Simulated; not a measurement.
**LiPb under changes of volume**

One of the cells (22.213 Å³/atom); the others are scaled copies at fixed shape and fractional positions:

```
Pb Li
1.0
     2.49350    1.43962    2.06267
    -2.49350    1.43962    2.06267
     0.00000   -2.87925    2.06267
Pb Li
1 1
Direct
  0.00000 0.00000 0.00000
  0.50000 0.50000 0.50000
```

| Quantity | Value |
| --- | --- |
| Program | unnamed code |
| Functional | PBE |
| Potentials or basis | built-in PAW |
| Cutoff | 420 eV (not typed: the program's choice for these potentials) |
| k mesh | 8 × 8 × 8 |
| Occupations | fermi-dirac, width 0.05 eV |
| Spin | no spin polarisation |

| volume (Å³/atom) | energy over the lowest point (meV/atom) | pressure (GPa) |
| --- | --- | --- |
| 20.880 | 19.27 | 3.5 |
| 21.325 | 11.05 | 2.5 |
| 21.769 | ? | ? |
| 22.213 | 1.63 | 1.0 |
| 22.657 | 0.00 | 0.3 |
| 23.102 | 0.16 | -0.3 |
| 23.546 | 1.94 | -0.9 |

**Question.** What does the run at 21.769 Å³/atom give?

**Answer.** Energy over the lowest point 5.25 meV/atom; pressure 1.7 GPa.

Worked out: A Birch-Murnaghan fit of order 3 (a polynomial in V^(-2/3)) to the other rows has its minimum at 22.84 Å³/atom with B0 = V·E''(V) = 32 GPa and B' = 4.0 at fixed shape and positions, which overstates the stiffness. It gives 5.25 meV/atom at 21.769 Å³/atom, against the run's 5.25, and -dE/dV = 1.7 GPa, against 1.7.

Energies are extrapolated to zero smearing.

Cost: 7 timed runs behind this (PBE single point; inputs of 2 atoms) needed 1.2 to 1.6 s of wall time each (median 1.5 s), on 2 threads of Arm Neoverse V1. Launch command: `dft run input.yaml --threads 2 --pin off --max-ram 5120MiB --backend cpu --events-out ev --progress --plain --runs-dir out`. The hosts were shared, so the times are rough. The program was a development build.
